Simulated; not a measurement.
What does the program print for the nuclei with this input?

The cell is a computed structure from the Materials Project (it need not be an observed phase).

```yaml
crystal:
  lattice:
    - [10.1501047, 0.0, 0.0]
    - [0.0, 4.24273618, 0.0]
    - [0.0, 0.0, 10.91187713]
  atoms:
    - { symbol: Ba, position: [0.24728971, 0.25, 0.17480714] }
    - { symbol: Ba, position: [0.75271029, 0.75, 0.82519286] }
    - { symbol: Ba, position: [0.74728971, 0.25, 0.32519286] }
    - { symbol: Ba, position: [0.25271029, 0.75, 0.67480714] }
    - { symbol: Al, position: [0.60036232, 0.25, 0.04691105] }
    - { symbol: Al, position: [0.39963768, 0.75, 0.95308895] }
    - { symbol: Al, position: [0.10036232, 0.25, 0.45308895] }
    - { symbol: Al, position: [0.89963768, 0.75, 0.54691105] }
    - { symbol: Al, position: [0.54103684, 0.25, 0.61783667] }
    - { symbol: Al, position: [0.45896316, 0.75, 0.38216333] }
    - { symbol: Al, position: [0.04103684, 0.25, 0.88216333] }
    - { symbol: Al, position: [0.95896316, 0.75, 0.11783667] }
    - { symbol: Si, position: [0.97638791, 0.25, 0.65563993] }
    - { symbol: Si, position: [0.02361209, 0.75, 0.34436007] }
    - { symbol: Si, position: [0.47638791, 0.25, 0.84436007] }
    - { symbol: Si, position: [0.52361209, 0.75, 0.15563993] }
    - { symbol: Si, position: [0.35440341, 0.25, 0.45876967] }
    - { symbol: Si, position: [0.64559659, 0.75, 0.54123033] }
    - { symbol: Si, position: [0.85440341, 0.25, 0.04123033] }
    - { symbol: Si, position: [0.14559659, 0.75, 0.95876967] }
kpoints:
  mp_grid: { grid: [4, 8, 3] }
scf:
  occupations: { method: fermi_dirac, width: 0.05 }
hamiltonian:
  xc: r2scan
  pseudopotentials: { kind: paw }
output:
  forces: true
  stress: true
  populations: true
  efg:
    quadrupole_moments_barn: { Ba: 0.236, Al: 0.1466 }
    contact_densities: true
```

```sh
dft run input.yaml --threads 1 --pin off --max-ram 2560MiB --backend cpu --events-out ev --progress --plain --runs-dir out
```

Of the output, the block on the nuclei alone is shown; the set-up, the SCF iterations, energies, forces and stress are cut. One atom of each set with nearly equal values is shown.

```
--- PAW observables at the nuclei: V_zz in 10²¹ V/m², potentials from the cell's mean, atoms counted from 1 ---
  atom   1  Ba V_zz =    -3.274628   η = 0.7147   by run symmetry: allowed   C_q = -18.6865 MHz
            electrostatic potential = -9620.674591 V   contact ρ = 2064269.965648 e/Å³
  atom   5  Al V_zz =    -0.587621   η = 0.4358   by run symmetry: allowed   C_q = -2.0830 MHz
            electrostatic potential = -1228.799529 V   contact ρ = 10067.258067 e/Å³
  atom   9  Al V_zz =    -0.955069   η = 0.6359   by run symmetry: allowed   C_q = -3.3855 MHz
            electrostatic potential = -1228.904551 V   contact ρ = 10067.257498 e/Å³
  atom  13  Si V_zz =    -0.371605   η = 0.4236   by run symmetry: allowed
            electrostatic potential = -1360.320043 V   contact ρ = 12789.733301 e/Å³
  atom  17  Si V_zz =    +0.921812   η = 0.4383   by run symmetry: allowed
            electrostatic potential = -1360.554751 V   contact ρ = 12790.170056 e/Å³
```

The run took 96 s of wall time (96 s of CPU time) and 1.9 GiB at its peak, on 1 thread of Intel Xeon 6975P-C (Granite Rapids) (x86_64; 32 cores open to the job, memory cap 2.5 GiB, no GPU), a shared host with a load of 0.3 a core.

The run finds no gap above 0.1 eV (a metal, or nearly one), so the gradients can move by 10 % or more with the k-mesh. Without spin–orbit coupling (the program notes it for Ba) the gradients can shift by some per cent, and by up to a factor of two, as the program warns. With these PAW files V_zz is typically within 2 to 3 % of all-electron values, but misses above 10 % occur on Al. Semilocal functionals make gaps too small and can close them, so the real compound need not be a metal.
